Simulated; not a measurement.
# What moves the pressure of LaHg?

```xyz
2
Lattice="3.8370 0.0000 0.0000 0.0000 3.8370 0.0000 0.0000 0.0000 3.8370" Properties=species:S:1:pos:R:3 pbc="T T T"
La    1.9185    1.9185    1.9185
Hg    0.0000    0.0000    0.0000
```

Atoms are numbered in the order listed.

The cell is COD entry 1523850, as deposited and not checked against the literature; nothing was relaxed.

Method: DFT, PBE, all-electron LAPW, scalar-relativistic.

The runs use a Γ-centred 11×11×11 k mesh, Fermi–Dirac smearing of 0.08 eV, basis error target 1 meV/atom, no spin polarisation.

Spin–orbit coupling is off unless a change turns it on.

In this reference run the pressure is 3.5 GPa (positive in compression). Each change below is made alone, on the same k mesh, with fractional coordinates held unless an atom is moved; x, y and z are the Cartesian axes.

Problem. Order the changes by the shift of the pressure, most negative first.
A. volume scaled by 1.02
B. x and y strained by -1.5 %, z held
C. volume scaled by 0.98
D. no relativity
E. spin-orbit coupling on
F. equal xy, yz and zx engineering shear strains of +1.5 %

Solution. A (-1.2 GPa), E (-0.6 GPa), F (0.0 GPa), C (+1.4 GPa), B (+2.1 GPa), D (+6.5 GPa).

Run times: 7 timed runs behind this (inputs of 2 atoms) took 9.3 s to 1.8 min of wall time each (median 16 s), on one thread of Arm Neoverse V1 or Intel Xeon 6975P-C (Granite Rapids). Launch command: `dft run input.yaml --threads 1 --pin off --max-ram 2048MiB --backend cpu --events-out ev --progress --plain --runs-dir out`. The hosts were shared, and the program was a development build.
